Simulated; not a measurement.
## Two inputs for LiCaAlF6

Cell: a structure deposited in the COD.

Space group P-31c (No. 163); a = 4.9960, c = 9.6360 Å, γ = 120.00°.

| site | Wyckoff | site symmetry | x | y | z |
| --- | --- | --- | --- | --- | --- |
| Li | 2c | 3.2 | 0.3333 | 0.6667 | 0.2500 |
| Ca | 2b | -3.. | 0.0000 | 0.0000 | 0.0000 |
| Al | 2d | 3.2 | 0.6667 | 0.3333 | 0.2500 |
| F | 12i | 1 | 0.3755 | 0.0319 | 0.1438 |

One atom of each set is listed.

Reference run. All values are calculated (DFT, PBE, plane waves and PAW, scalar-relativistic, 420 eV cutoff, Γ-centred 5×5×2 k-points, Fermi–Dirac smearing 0.02 eV), not measured.

(1) The input is changed as follows: `scf.lower_state_search`: not typed → light; `scf.algorithm`: not typed → direct_min. What happens to V_zz (10²¹ V/m²) and η?

Answers

(1) 

| site | V_zz reference | η reference | V_zz changed | η changed |
| --- | --- | --- | --- | --- |
| Ca | -1.20 | 0.00 | -1.20 | 0.00 |
| Al | 0.11 | 0.00 | 0.11 | 0.00 |
| F | 6.10 | 0.51 | 6.10 | 0.51 |

All printed values agree. Sites with |V_zz| of 0.02 or less aren't listed. Mixing, solver and start steer the path to self-consistency, not the state that is reached here. SCF iterations: 7 and 5.

On the reference run: At this cell the principal stresses reach 5 GPa in size with PBE, which can matter for small gradients. The largest force is 0.4 eV/Å, so the atoms aren't at the calculated equilibrium and relaxing them would move these values.

Of two timed runs behind this (inputs of 18 atoms), the shorter took 14 s of wall time and the longer 37 s, on one thread of Arm Neoverse V2. Launch command: `dft run input.yaml --threads 1 --pin off --max-ram 2560MiB --backend cpu --events-out ev --progress --plain --runs-dir out`. The hosts were shared, and the program was a development build.
